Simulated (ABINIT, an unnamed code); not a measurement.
This is a calculation of NbRh for the unnamed code. Atoms were shifted at random by some hundredths of an Å from the given cell, which wasn't relaxed again for these runs.

The input input.yaml:

```yaml
crystal:
  lattice:
    - [2.842, 0.0, 0.0]
    - [0.0, 2.842, 0.0]
    - [0.0, 0.0, 3.809]
  atoms:
    - { symbol: Rh, position: [0.497965, 0.493999, 0.500078] }
    - { symbol: Nb, position: [-0.001139, 0.014327, -0.017268] }
kpoints:
  mp_grid: { grid: [9, 9, 7] }
scf:
  occupations: { method: fermi_dirac, width: 0.05 }
hamiltonian:
  xc: pbesol
  pseudopotentials: { kind: all_electron, lapw: { basis_error: 0.001 } }
output:
  forces: true
  stress: true
  eigenvalues: true
  populations: true
```

Potentials or basis: all-electron LAPW, scalar-relativistic.

Launch:

```sh
$ dft run input.yaml --threads 1 --pin off --max-ram 3072MiB --backend cpu --events-out ev --progress --plain --runs-dir out
```

**Question.** What does the same run look like in ABINIT 10.8.3 (patched build)? Potentials or basis there: PseudoDojo NC SR PBEsol v0.4.1 standard, cutoff 1197 eV.

**Answer.** As run (cutoffs and basis follow the program's own potentials, and thresholds, step limits or extra output files can differ):

Contents of run.abi:

```
pp_dirpath "./"
pseudos "Rh.upf, Nb.upf"

acell 2.842 2.842 3.809 Angstrom
rprim
     1.0000000000     0.0000000000     0.0000000000
     0.0000000000     1.0000000000     0.0000000000
     0.0000000000     0.0000000000     1.0000000000
ntypat 2
znucl 45 41
natom 2
typat 1 2
xcart
     1.4152165300     1.4039451580     1.9047971020
    -0.0032370380     0.0407173340    -0.0657738120 Angstrom
chkprim 0
chksymtnons 0
tolsym 1.0e-6

ecut 1197.300995 eV

kptopt 1
ngkpt 9 9 7
nshiftk 1
shiftk 0.0 0.0 0.0

ixc -116133

nband 19
occopt 3
tsmear 0.00183747

nstep 100
tolvrs 1.0e-10

iomode 3
prtwf 0
prteig 0
prtebands 0
enunit 2
prtden 1
prtvha 1
prtvclmb 1
prtpot 1
prtelf 1
```

Potentials or basis: PseudoDojo NC SR PBEsol v0.4.1 standard.

Command:

```bash
$ abinit run.abi > log 2>&1
```

Both were run:

|  | unnamed code | ABINIT |
| --- | --- | --- |
| Pressure | -0.4 GPa | -0.2 GPa |
| Largest force | 0.597 eV/Å | 0.603 eV/Å |

Where the unnamed code's input types no cutoff or centring, it takes its own default and a Γ-centred mesh.

Pressure is positive in compression.

Wall-clock times with 2 atoms in the input: PBEsol single point in the unnamed code, 2.7 min, on one thread of Arm Neoverse V2. The hosts were shared with other jobs. The unnamed code was a development build.
